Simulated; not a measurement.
## MgAu: moving Mg off its site

MgAu, Pm-3m, a = 3.259 Å (as given, not relaxed at this level: 1.1 GPa). The structure is a COD entry; whether it is the stable form wasn't checked. The program: r2SCAN, PAW, 500 eV, Γ-centred 14×14×14 mesh on 2 atoms, Gaussian smearing 0.15 eV; no spin polarisation.

```
CELL_PARAMETERS angstrom
3.25900 0.00000 0.00000
0.00000 3.25900 0.00000
0.00000 0.00000 3.25900
ATOMIC_POSITIONS crystal
Mg 0.50000 0.50000 0.50000
Au 0.00000 0.00000 0.00000
```

Atom 1 (Mg) moves by x along the unit vector (-0.577, -0.577, -0.577), with its periodic images; all else is held. y is the free energy of the cell over the start, F the force along the path summed over the moved atoms. Symmetry makes y even in x.

| x (Å) | y (meV) | F (eV/Å) |
| --- | --- | --- |
| -0.3000 | ? | ? |
| -0.1500 | 38.6 | 0.53 |
| 0.0000 | 0.0 | 0.00 |
| 0.0375 | 2.4 | -0.13 |
| 0.0750 | 9.5 | -0.25 |
| 0.1125 | 21.5 | -0.39 |
| 0.1875 | 61.2 | -0.68 |
| 0.2250 | 89.6 | -0.84 |
| 0.2625 | 124.5 | -1.02 |

Task: Fit y = c2 x² + c4 x⁴ to the energies of the other rows, give the force constant, and predict energy and force of the missing row.

Result: Least squares on the rows shown. y = 1671.8 x² + 1954.4 x⁴. The force constant is 2 c2 = 3.34 eV/Å² (for all images moving together, not for a lone atom). With two atoms in a cubic cell this is the optical mode at Γ (in a metal it hangs on mesh and smearing): ω = 521.5 √(2 c2/μ) = 205 cm⁻¹ for μ = 21.64 u. The force −dy/dx at the missing row is 1.21 eV/Å (computed 1.22). At x = -0.3000 the fit asked for gives 166.3 meV. The run gave 166.4 meV, so the fit is 0.1 meV too low, a small miss on the scale of the series.

Spin–orbit coupling is left out, which can shift energies with elements as heavy as these.

Cost: 9 of the runs behind this (r2SCAN single point; inputs of 2 atoms) took 8.6 to 26 s of wall time each (median 25 s), on one thread of Arm Neoverse V2. Launch command: `dft run input.yaml --threads 1 --pin off --max-ram 2560MiB --backend cpu --events-out ev --progress --plain --runs-dir out`. The hosts were shared, and the program was a development build.
